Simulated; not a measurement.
Al: the effect of target pressure

Crystal: Al.

```
Al
1.0
    -1.59122    1.59122    1.59122
     1.59122   -1.59122    1.59122
     1.59122    1.59122   -1.59122
Al
1
Direct
  0.00000 0.00000 0.00000
```

This isn't the form of Al at room conditions, which is fcc.

Alike in all runs:

```yaml
Program: an electronic-structure code
Task: relaxation of cell and atoms
Functional: PBEsol
Potentials_or_basis: built-in PAW
Cutoff: "420 eV (not typed: the program's choice for these potentials)"
k_mesh: 12 × 12 × 12
Occupations: fermi-dirac, width 0.05 eV
Spin: no spin polarisation
```

Each run relaxes the cell or the atoms first.

```csv
target pressure,relaxed volume (Å³/atom)
0 GPa,?
2 GPa,16.17
5 GPa,15.62
10 GPa,14.88
20 GPa,13.79
30 GPa,12.97
```

Question: What does the run with target pressure 0 GPa give?

Answer: Relaxed volume 16.59 Å³/atom.

Worked out: In Murnaghan's law V^(-B') rises as a straight line in P. The other rows fit best with B' = 3.6, V0 = 16.57 Å³/atom and B0 = 76 GPa, which gives 16.57 Å³/atom at 0 GPa, against the run's 16.59.

Caveats: the plane-wave basis is chosen anew once the cell has moved, so the energies of steps on either side of that aren't comparable; the PAW data sets come from PBE, with cores solved anew for the run's functional, which leaves a small shift of forces and pressure; the volume moved by over 15 % (some runs).

Run times: 6 timed runs behind this (PBEsol cell relaxation) needed 1.2 to 2.7 s of wall time each (median 1.8 s), on 2 threads of Arm Neoverse V2. Launch command: `dft run input.yaml --threads 2 --pin off --max-ram 5632MiB --backend cpu --events-out ev --progress --plain --runs-dir out`. The hosts were shared, and the program was a development build.
